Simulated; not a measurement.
**6 guesses for SnCl2 and where they end**

All numbers below come from DFT PBE, scalar-relativistic, plane waves, PAW. All cells share a 420 eV cutoff and Γ-centred k meshes spaced at most about 0.3 Å⁻¹ (about 0.25 or finer for metals, 2π included). No spin polarisation in the final relaxations.

Each guess was relaxed in cell and atoms at zero pressure, within the symmetry of its start. These are static total energies at zero pressure. Coordination counts Cl atoms around Sn (those within 1.25 times the shortest such distance or 1.15 times the sum of covalent radii, 1.27 where that leaves under three; a plus sign parts nearer from farther groups; the shortest distance is added where it exceeds 1.18 times the sum of covalent radii; a slash parts the counts of unlike sites).

| guess | made from | start group | V start (Å³/atom) | end group | V end (Å³/atom) | coordination at the end | gap on mesh (eV) | E over the lowest end (meV/atom) |
| --- | --- | --- | --- | --- | --- | --- | --- | --- |
| 1 | random cell | P4/mmm | 30.1 | P4/mmm | 33.1 | Sn 8 from 3.0 Å | 2.59 | 178 |
| 2 | random cell | P6/mmm | 27.9 | P6/mmm | 52.6 | Sn 6 from 3.0 Å | 1.15 | 491 |
| 3 | random cell | P-6m2 | 33.7 | ? | ? | ? | ? | ? |
| 4 | random cell | P6mm | 33.6 | P6mm | 55.0 | Sn 6 from 3.0 Å | 1.18 | 490 |
| 5 | random cell | P-42_1m | 34.5 | P-42_1m | 31.3 | Sn 4 | 0.73 | 125 |
| 6 | a cell as deposited in COD | Pnma | 26.5 | Pnma | 30.3 | Sn 3+2 | 3.11 | 0 |

Guess 3 as it starts:

```xyz
6
Lattice="5.4104 0.0000 0.0000 -2.7052 4.6856 0.0000 0.0000 0.0000 7.9762" Properties=species:S:1:pos:R:3 pbc="T T T"
Sn    0.0000    3.1237    3.9881
Sn    0.0000    3.1237    0.0000
Cl   -1.7994    4.1626    0.0000
Cl    0.0000    1.0460    0.0000
Cl    1.7994    4.1626    0.0000
Cl    2.7052    1.5619    0.0000
```

Question: Fill in the missing row: what does this guess relax into, and where does it rank?

Answer: It ends in space group P-6m2 (No. 187), with a = 7.617 Å, c = 5.897 Å, 49.4 Å³/atom and no gap. It lies 0.91 eV/atom over the lowest end, above guess 2 and so the highest of the set. Counting Cl atoms around Sn, this end has Sn 3/6 from 3.8 Å and the lowest (guess 6) has Sn 3+2.

```yaml
crystal:
  lattice:
    - [7.61717, 0.00000, 0.00000]
    - [-3.80858, 6.59666, 0.00000]
    - [0.00000, 0.00000, 5.89661]
  atoms:
    - { symbol: Sn, position: [0.33333, 0.66667, 0.50000] }
    - { symbol: Sn, position: [0.33333, 0.66667, 0.00000] }
    - { symbol: Cl, position: [0.15189, 0.84811, 0.00000] }
    - { symbol: Cl, position: [0.15189, 0.30378, 0.00000] }
    - { symbol: Cl, position: [0.69622, 0.84811, 0.00000] }
    - { symbol: Cl, position: [0.66667, 0.33333, 0.00000] }
```

The zero of energy is the elements' standard structures at the same level (Cl₂ as a molecule); no fitted shifts are applied. The references include grey tin.

Question: Is the lowest end bound against the elements?

Answer: Yes: its formation energy is −1.046 eV/atom. A negative formation energy is needed for stability but isn't enough: competing phases decide.

The k mesh leaves some 4 meV/atom of noise in the energy of each metallic cell. Weakly bound directions are ill-defined at this level, which has no dispersion term (Pnma, P-42_1m, P4/mmm, P6mm, P6/mmm and others), and this can change margins and order among such cells. Kohn–Sham gaps at this level usually fall short of measured ones. With atoms moved at random, Pnma came back. Other cells relaxed within their symmetry can be saddle points. Some candidate types were left out of the draw beforehand, so a known form may be missing.

The Pnma end, lowest of the six, agrees with the known cotunnite-type form of SnCl2. Its 3+2 coordination is typical of Sn(II): mixing of Sn 5s and 5p, mediated by Cl 3p, pushes the lone pair to one side and leaves a few short bonds opposite it. The eightfold site in P4/mmm, with contacts only from 3.0 Å, probably suppresses this distortion, which would account for much of its energy cost.

The three compact ends lie well below the three open ones, but the gap doesn't follow the energy: P-42_1m lies below P4/mmm despite its much smaller gap. Guesses 2 and 4 are practically degenerate and may be variants of one framework.

Guess 3 is a different case. Its coordinates show closely spaced Sn chains along c, with three close Cl neighbours on only every other Sn, and one Cl per cell far from any Sn. That stranded Cl probably can't fill its 3p shell completely, which would help explain both the missing gap and the high energy.

Timing: 6 of the runs behind this (PBE cell relaxation; inputs of 3 to 12 atoms) took 5.6 to 79 s of wall time each (median 28 s), on one thread of Intel Xeon Platinum 8488C (Sapphire Rapids). Launch command: `dft run input.yaml --threads 1 --pin off --max-ram 2560MiB --backend cpu --events-out ev --progress --plain --runs-dir out`. The hosts were shared, so the times are rough. The program was a development build.
